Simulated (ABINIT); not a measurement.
AlPt3:

```
Pt Al
1.0
     3.88993    0.00000    0.00000
     0.00000    3.88993    0.00000
     0.00000    0.00000    3.88993
Pt Al
3 1
Direct
  0.50000 0.00000 0.50000
  0.50000 0.50000 0.00000
  0.00000 0.50000 0.50000
  0.00000 0.00000 0.00000
```

The cell comes from a database or a generator and needn't be the stable form of this composition.

Base run:

```yaml
Program: ABINIT 10.8.3 (patched build)
Functional: revPBE
Potentials_or_basis: JTH PAW PBE v2.0
Cutoff: 517 eV
k_mesh: 7 × 7 × 7
Occupations: fermi-dirac, width 0.05 eV
Spin: no spin polarisation
```

Its results: band gap on the k mesh none (metal or under the smearing width); pressure 8.0 GPa.

Q: After a change of settings the same cell gave: band gap on the k mesh none (metal or under the smearing width); pressure 17.3 GPa. Which change was it?
A. functional from revPBE to AM05
B. functional from revPBE to BLYP
C. functional from revPBE to LDA
D. functional from revPBE to PBEsol

A: B.

Caveats: the PAW data sets were made with another functional, which shifts forces and pressure a little.

Run times: 10 timed runs behind this (inputs of 4 atoms) took 21 to 48 s of wall time each (median 39 s), on one thread of Arm Neoverse V1 or Intel Xeon 6975P-C (Granite Rapids). Of these: PBE single point (2 runs), 21 to 39 s each; PBEsol single point, 48 s. Each time covers all that its run computed. The hosts were shared with other jobs.
